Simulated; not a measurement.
# TiSi: sliding across a plane

The task, for TiSi: slide the crystal rigidly across a (1 0 0) plane.

Computed with an electronic-structure code (DFT PBEsol, scalar-relativistic, plane waves, PAW, unless a step's input says otherwise).

4 further runs of the same task are left out: 2 that didn't finish, 2 set aside as unsound or not needed. Runs told in other sessions of the task aren't counted.

## Step 1: The system as given

The structure is orthorhombic, space group Pnma (No. 62). Conventional cell: a = 6.452 Å, b = 3.622 Å, c = 4.964 Å, α = 90.00°, β = 90.00°, γ = 90.00°. Ti (site symmetry m) is surrounded by 7 Si at 2.54 to 2.74 Å. Si (site symmetry m) is surrounded by 2 Si at 2.39 Å and 7 Ti at 2.54 to 2.74 Å.

Coordinates:

```cif
data_structure
_symmetry_space_group_name_H-M 'Pnma'
_symmetry_Int_Tables_number 62
_cell_length_a 6.4518
_cell_length_b 3.6224
_cell_length_c 4.9638
_cell_angle_alpha 90.000
_cell_angle_beta 90.000
_cell_angle_gamma 90.000
_cell_volume 116.01
loop_
_atom_site_label
_atom_site_type_symbol
_atom_site_symmetry_multiplicity
_atom_site_Wyckoff_symbol
_atom_site_fract_x
_atom_site_fract_y
_atom_site_fract_z
_atom_site_occupancy
Ti1 Ti 4 c 0.17611 0.75000 0.87059 1
Si1 Si 4 c 0.04412 0.75000 0.35363 1
```

It goes back to an entry of the Materials Project, which need not be the stable form.

It is built from the cell relaxed beforehand with the same method (14.50 Å³/atom).

## Step 2: Zero of energy

The cell is repeated 2 times, 16 atoms in all. The reference gives a free energy of -24776.8064 eV, pressure 0.01 GPa, largest force 0.007 eV/Å and gap on the mesh none (metal). It was computed beforehand with the settings of the runs below.

## Step 3: The scan: sliding across a plane

The cut lies on the cell's a–b face, a (1 0 0) plane of area 17.98 Å², between layers 0.95 Å apart (Ti below, Ti above); the cell is 12.9 Å thick. Vector c is tilted by f times 1·a − 1·b (length 6.145 Å) with the atoms' Cartesian places fixed: one unrelaxed fault per cell.

## Step 4: f = 0.167

File input.yaml:

```yaml
crystal:
  lattice:
    - [0.0, -3.6224438911, 0.0]
    - [0.0, 0.0, -4.963797418]
    - [12.9036257071, -0.6038613966, 0.8274650296]
  atoms:
    - { symbol: Ti, position: [0.7144835414, 0.6649298384, 0.2130561403] }
    - { symbol: Ti, position: [0.6311335414, 0.7482798384, 0.7130561403] }
    - { symbol: Ti, position: [0.2438414586, 0.3767451616, 0.0369438597] }
    - { symbol: Ti, position: [0.1604914586, 0.4600951616, 0.5369438597] }
    - { symbol: Ti, position: [0.2021664586, 0.1772469212, 0.2869438597] }
    - { symbol: Ti, position: [0.1188164586, 0.2605969212, 0.7869438597] }
    - { symbol: Ti, position: [0.5894585414, 1.0311280788, 0.9630561403] }
    - { symbol: Ti, position: [0.6728085414, 0.9477780788, 0.4630561403] }
    - { symbol: Si, position: [0.7254850038, 0.1708877551, 0.1470605653] }
    - { symbol: Si, position: [0.6421350038, 0.2542377551, 0.6470605653] }
    - { symbol: Si, position: [0.2328399962, 0.8707872449, 0.1029394347] }
    - { symbol: Si, position: [0.1494899962, 0.9541372449, 0.6029394347] }
    - { symbol: Si, position: [0.1911649962, 0.7052077627, 0.3529394347] }
    - { symbol: Si, position: [0.1078149962, 0.7885577627, 0.8529394347] }
    - { symbol: Si, position: [0.6004600038, 0.5031672373, 0.8970605653] }
    - { symbol: Si, position: [0.6838100038, 0.4198172373, 0.3970605653] }
basis:
  ecutwfc: 420
kpoints:
  mp_grid: { grid: [11, 8, 3] }
hamiltonian:
  xc: pbesol
scf:
  occupations: { method: gaussian, width: 0.15 }
output:
  forces: true
  stress: true
  eigenvalues: true
```

Launch:

```
$ dft run input.yaml --threads 2 --pin off --max-ram 5120MiB --backend cpu --events-out ev --progress --plain --runs-dir out
```

The log of the run, shortened:

```text
Warning: RAYON_NUM_THREADS=2 ignored (pool sized by the plan → 2); use --threads N
[...]
Pseudopotentials: kind: paw
Pseudopotential: Ti, paw, valence charge 12, recommended cutoff 420 eV (normal), Ti.paw
Pseudopotential: Si, paw, valence charge 4, recommended cutoff 420 eV (normal), Si.paw
Functional definition: PBEsol
[...]
Crystal: 16 atoms, lattice volume = 232.021 Å³
Basis set: ecut = 420 eV, 4535 PW (Γ), exchange–correlation on 50×72×180 points (8 copies of the dense FFT grid, shifted against one another)
Bands: 80, of which v1, the nominal top of the filled ones, is band 64 counted from 1 (63 counted from 0)
Symmetry: 1 space group operations
Space group: P1 (ITA 1), of the structure as read, at distance tolerance 6.1e-5 Å
k-points: 133 of 264 (time reversal used)
[...]
SCF iter   1: F=—  HF=-24774.086538 eV  |F-HF|=—  |Δ(HF+E_count)|=         —  Δρ=5.80e-3  dr2=9.83e-2  ethr=1.77e-3  ⟨swp⟩=6.1  Hψ=43584  notcnv=0
[...]
SCF iter   8: F=-24774.062781 eV  HF=-24774.062781 eV  |F-HF|=7.35e-9  |Δ(HF+E_count)|=   1.51e-8  Δρ=1.32e-6  dr2=8.87e-9  ethr=7.81e-11  ⟨swp⟩=11.3  Hψ=40736  notcnv=0
[...]
SCF converged after 8 iterations
Free energy (F): -24774.062781 eV
[...]
E sigma→0 (E₀):  -24774.025340 eV
Entropy (-TS):   -0.074881 eV (-4.680 meV/atom)
Fermi energy:    13.140831 eV
[...]
--- Forces (eV/Å), atoms counted from 1 ---
  atom   1  Ti     0.38910468    -0.10657006    -0.18170692
  atom   2  Ti     0.04300837    -0.01063208     0.16923213
  atom   3  Ti     2.77282234     3.17110724    -2.18332905
  atom   4  Ti    -0.02246978    -0.01900993    -0.06312727
  atom   5  Ti     0.14682827     0.01940127    -0.00893328
  atom   6  Ti    -0.28116631    -0.22278884     0.31674208
  atom   7  Ti    -3.37267190    -2.66213073     2.72257682
  atom   8  Ti    -0.00623589     0.02857527     0.01453036
[...]
--- Stress (GPa, compression-positive) ---
        6.653283       4.953020      -2.889381
        4.953020       2.658388      -0.033753
       -2.889381      -0.033753       2.672343
  P = ⅓ Tr σ = 3.9947 GPa (39.947 kbar)
--- Band table (eV; the first three rows and the last of 133) ---
[...]
```

It took 48 s on 2 threads of AMD EPYC 9R45 (Zen 5), shared host; peak memory 1.8 GiB.

## Step 5: f = 0.333

File input.yaml:

```yaml
crystal:
  lattice:
    - [0.0, -3.6224438911, 0.0]
    - [0.0, 0.0, -4.963797418]
    - [12.9036257071, -1.2073605489, 1.6544336794]
  atoms:
    - { symbol: Ti, position: [0.6789883884, 0.7004249914, 0.2130561403] }
    - { symbol: Ti, position: [0.5123383884, 0.8670749914, 0.7130561403] }
    - { symbol: Ti, position: [0.2376866116, 0.3829000086, 0.0369438597] }
    - { symbol: Ti, position: [0.0710366116, 0.5495500086, 0.5369438597] }
    - { symbol: Ti, position: [0.1543616116, 0.2250517682, 0.2869438597] }
    - { symbol: Ti, position: [-0.0122883884, 0.3917017682, 0.7869438597] }
    - { symbol: Ti, position: [0.4290133884, 1.1915732318, 0.9630561403] }
    - { symbol: Ti, position: [0.5956633884, 1.0249232318, 0.4630561403] }
    - { symbol: Si, position: [0.7009847136, 0.1953880453, 0.1470605653] }
    - { symbol: Si, position: [0.5343347136, 0.3620380453, 0.6470605653] }
    - { symbol: Si, position: [0.2156902864, 0.8879369547, 0.1029394347] }
    - { symbol: Si, position: [0.0490402864, 1.0545869547, 0.6029394347] }
    - { symbol: Si, position: [0.1323652864, 0.7640074725, 0.3529394347] }
    - { symbol: Si, position: [-0.0342847136, 0.9306574725, 0.8529394347] }
    - { symbol: Si, position: [0.4510097136, 0.6526175275, 0.8970605653] }
    - { symbol: Si, position: [0.6176597136, 0.4859675275, 0.3970605653] }
basis:
  ecutwfc: 420
kpoints:
  mp_grid: { grid: [11, 8, 3] }
hamiltonian:
  xc: pbesol
scf:
  occupations: { method: gaussian, width: 0.15 }
output:
  forces: true
  stress: true
  eigenvalues: true
```

Launch:

```
$ dft run input.yaml --threads 2 --pin off --max-ram 5120MiB --backend cpu --events-out ev --progress --plain --runs-dir out
```

The log of the run, shortened:

```text
Warning: RAYON_NUM_THREADS=2 ignored (pool sized by the plan → 2); use --threads N
[...]
Pseudopotentials: kind: paw
Pseudopotential: Ti, paw, valence charge 12, recommended cutoff 420 eV (normal), Ti.paw
Pseudopotential: Si, paw, valence charge 4, recommended cutoff 420 eV (normal), Si.paw
Functional definition: PBEsol
[...]
Crystal: 16 atoms, lattice volume = 232.021 Å³
Basis set: ecut = 420 eV, 4523 PW (Γ), exchange–correlation on 50×72×180 points (8 copies of the dense FFT grid, shifted against one another)
Bands: 80, of which v1, the nominal top of the filled ones, is band 64 counted from 1 (63 counted from 0)
Symmetry: 1 space group operations
Space group: P1 (ITA 1), of the structure as read, at distance tolerance 6.1e-5 Å
k-points: 133 of 264 (time reversal used)
[...]
SCF converged after 16 iterations
Free energy (F): -24762.125048 eV
[...]
E sigma→0 (E₀):  -24762.092246 eV
Entropy (-TS):   -0.065604 eV (-4.100 meV/atom)
Fermi energy:    12.979092 eV
[...]
--- Forces (eV/Å), atoms counted from 1 ---
  atom   1  Ti     0.81771945    -0.11010256    -0.02443426
  atom   2  Ti    -0.06750423     0.06806490     0.14623991
  atom   3  Ti    46.56993217    29.27639355   -38.79349104
  atom   4  Ti    -0.03171710    -0.01071858    -0.04851991
  atom   5  Ti     0.33491051    -0.00980805     0.10789368
  atom   6  Ti    -0.55209202    -0.07457978     0.01993550
  atom   7  Ti   -46.70789076   -29.23529763    38.98972301
  atom   8  Ti    -0.01743184     0.01868176    -0.05236625
[...]
--- Stress (GPa, compression-positive) ---
       33.394856      19.704923     -24.610225
       19.704924      13.986199     -15.934521
      -24.610224     -15.934520      24.540821
  P = ⅓ Tr σ = 23.9740 GPa (239.740 kbar)
--- Band table (eV; the first three rows and the last of 133) ---
[...]
```

It took 4.3 min on 2 threads of AMD EPYC 9R45 (Zen 5), shared host; peak memory 1.8 GiB.

## Step 6: f = 0.083

File input.yaml:

```yaml
crystal:
  lattice:
    - [0.0, -3.6224438911, 0.0]
    - [0.0, 0.0, -4.963797418]
    - [12.9036257071, -0.3017495761, 0.4134843249]
  atoms:
    - { symbol: Ti, position: [0.7322524235, 0.6471609563, 0.2130561403] }
    - { symbol: Ti, position: [0.6906024235, 0.6888109563, 0.7130561403] }
    - { symbol: Ti, position: [0.2469225765, 0.3736640437, 0.0369438597] }
    - { symbol: Ti, position: [0.2052725765, 0.4153140437, 0.5369438597] }
    - { symbol: Ti, position: [0.2260975765, 0.1533158033, 0.2869438597] }
    - { symbol: Ti, position: [0.1844475765, 0.1949658033, 0.7869438597] }
    - { symbol: Ti, position: [0.6697774235, 0.9508091967, 0.9630561403] }
    - { symbol: Ti, position: [0.7114274235, 0.9091591967, 0.4630561403] }
    - { symbol: Si, position: [0.7377498549, 0.158622904, 0.1470605653] }
    - { symbol: Si, position: [0.6960998549, 0.200272904, 0.6470605653] }
    - { symbol: Si, position: [0.2414251451, 0.862202096, 0.1029394347] }
    - { symbol: Si, position: [0.1997751451, 0.903852096, 0.6029394347] }
    - { symbol: Si, position: [0.2206001451, 0.6757726138, 0.3529394347] }
    - { symbol: Si, position: [0.1789501451, 0.7174226138, 0.8529394347] }
    - { symbol: Si, position: [0.6752748549, 0.4283523862, 0.8970605653] }
    - { symbol: Si, position: [0.7169248549, 0.3867023862, 0.3970605653] }
basis:
  ecutwfc: 420
kpoints:
  mp_grid: { grid: [11, 8, 3] }
hamiltonian:
  xc: pbesol
scf:
  occupations: { method: gaussian, width: 0.15 }
output:
  forces: true
  stress: true
  eigenvalues: true
```

Launch:

```
$ dft run input.yaml --threads 2 --pin off --max-ram 5120MiB --backend cpu --events-out ev --progress --plain --runs-dir out
```

The log of the run, shortened:

```text
Warning: RAYON_NUM_THREADS=2 ignored (pool sized by the plan → 2); use --threads N
[...]
Pseudopotentials: kind: paw
Pseudopotential: Ti, paw, valence charge 12, recommended cutoff 420 eV (normal), Ti.paw
Pseudopotential: Si, paw, valence charge 4, recommended cutoff 420 eV (normal), Si.paw
Functional definition: PBEsol
[...]
Crystal: 16 atoms, lattice volume = 232.021 Å³
Basis set: ecut = 420 eV, 4535 PW (Γ), exchange–correlation on 50×72×180 points (8 copies of the dense FFT grid, shifted against one another)
Bands: 80, of which v1, the nominal top of the filled ones, is band 64 counted from 1 (63 counted from 0)
Symmetry: 1 space group operations
Space group: P1 (ITA 1), of the structure as read, at distance tolerance 6.1e-5 Å
k-points: 133 of 264 (time reversal used)
[...]
SCF converged after 7 iterations
Free energy (F): -24776.040226 eV
[...]
E sigma→0 (E₀):  -24776.012601 eV
Entropy (-TS):   -0.055249 eV (-3.453 meV/atom)
Fermi energy:    13.142576 eV
[...]
--- Forces (eV/Å), atoms counted from 1 ---
  atom   1  Ti     0.13688219     0.02283974    -0.13328847
  atom   2  Ti     0.03513692     0.00166575     0.08322517
  atom   3  Ti     0.70173290     1.55890692    -0.96636985
  atom   4  Ti    -0.00030710    -0.00899858    -0.04191652
  atom   5  Ti     0.04180666    -0.01256198    -0.02101723
  atom   6  Ti    -0.09358051    -0.07333805     0.18798507
  atom   7  Ti    -1.14651431    -1.34669029     1.10804434
  atom   8  Ti     0.00154036     0.01244585     0.01795455
[...]
--- Stress (GPa, compression-positive) ---
        2.376179       3.389965      -2.171620
        3.389966       0.787121       0.266309
       -2.171620       0.266309       0.484092
  P = ⅓ Tr σ = 1.2158 GPa (12.158 kbar)
--- Band table (eV; the first three rows and the last of 133) ---
[...]
```

It took 47 s on 2 threads of AMD EPYC 9R45 (Zen 5), shared host; peak memory 1.8 GiB.

## Step 7: The scan collected

Collected from the runs (energy zero: the undisturbed cell):

```
    f  γ (mJ/m²)  shear traction (GPa)
0.000          0                   0.0
0.083        683                  25.1
0.167       2445                  42.8
0.333      13082                 431.2
```

Not run, since symmetry makes them alike: 0.667 repeats 0.333, 0.833 repeats 0.167. Energy, pressure and gap are the same there.

## Step 8: Summary of results

```
                      quantity                     value
  highest fault energy sampled  13082 mJ/m² at f = 0.333
largest shear traction sampled                 431.2 GPa
```

What this shows: The highest point computed is 13082 mJ/m², at f = 0.333; the true top can lie between points. The values are for rigid blocks: relaxation normal to the plane would bring them down. Where forces pass 15 eV/Å atoms stand far too close, the PAW spheres overlap strongly and those numbers are rough.
